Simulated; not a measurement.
(CH3)2S on a (110) slab of Bi (R-3m (No. 166)), 3 planes, outer planes Bi (top) and Bi (bottom), 1 a cell of 61.0 Å², relaxed and still whole (its atoms last):

```
CELL_PARAMETERS angstrom
9.37137 0.00000 0.00000
0.30119 6.51224 0.00000
0.00000 0.00000 25.55129
ATOMIC_POSITIONS crystal
Bi 0.01288 0.26288 0.31310
Bi 0.51288 0.26288 0.31310
Bi 0.98712 0.73712 0.31310
Bi 0.48712 0.73712 0.31310
Bi 0.74064 0.67633 0.39886
Bi 0.23755 0.66423 0.39742
Bi 0.75985 0.17988 0.39602
Bi 0.26279 0.17093 0.39720
Bi 0.50739 0.27542 0.48185
Bi 0.00954 0.26683 0.48213
Bi 0.49162 0.72757 0.48435
Bi 0.99833 0.72090 0.48591
C 0.23267 0.43299 0.60479
S 0.22033 0.17456 0.58030
C 0.07233 0.09335 0.61981
H 0.24970 0.43145 0.64727
H 0.32440 0.49847 0.58528
H 0.13574 0.52640 0.59469
H 0.10279 0.08579 0.66125
H 0.04688 0.94007 0.60593
H 0.97827 0.19787 0.61443
```

The calculation used an electronic-structure code, DFT PBE+D3(BJ), scalar-relativistic, plane waves, PAW. Plane waves to 420 eV, a k mesh through Γ of 2×3×1 on the computed 21-atom cell and Gaussian smearing (0.10 eV); no spin polarisation. A dipole correction removes the field between periodic images along c.

It binds with 0.67 eV a molecule against the clean slab and the free molecule (no zero-point or thermal terms); its shortest contact is S–Bi 3.23 Å. Take first-order desorption with no barrier to adsorption, no reaction on the face and an assumed prefactor of 10^13 s⁻¹.

Q: How long does a molecule stay at 573 K?

A: τ = ν⁻¹·exp(E/k_BT) with k_BT = 0.0494 eV: E/k_BT = 13.6, so τ ≈ 8×10^-8 s. At about one hit a site a second (10⁻⁶ mbar) the coverage is near τ × 1 s⁻¹, so a layer needs roughly 1×10^1 mbar.

Q: Where does its peak lie in a desorption experiment heated at 5 K/s?

A: The peak obeys E/(k_B·T_p²) = (ν/β)·exp(−E/k_BT_p). Solving gives T_p ≈ 255 K (E/k_BT_p = 30.5). An error of 0.1 eV in E moves it by about 38 K, and larger molecules have larger prefactors, which lowers it.

Q: Is this physisorption or chemisorption?

A: The tightest contact, S–Bi 3.23 Å, is 1.28 times the sum of covalent radii, and deformation and lateral interaction add up to -0.12 eV; about 0.01 e cross the plane between them. It lies between the two: closer or more distorted than a van der Waals contact, longer than a covalent bond.

The clean reference is an ideal cut relaxed in this small cell. Real faces with dangling bonds reconstruct or are passivated, and a lower clean face would weaken the binding, shorten τ and lower T_p.

The molecule may also break up before it leaves, which wasn't tried.

Wall times, where recorded: PBE+D3(BJ) cell relaxation (2 atoms), 18 s; PBE+D3(BJ) single point (3 runs, 9 to 21 atoms), 5.3 to 27 s each; PBE+D3(BJ) relaxation (4 runs, 9 to 21 atoms), 14 s to 13 min each. They ran on 4 threads of various Arm Neoverse and Intel Xeon processors. Launch command of the longest: `dft run input.yaml --threads 4 --pin off --max-ram 12288MiB --backend cpu --events-out ev --progress --plain --runs-dir out`. The times give a sense of scale, and aren't a controlled comparison. The hosts were shared, so the times are rough. The program was a development build.
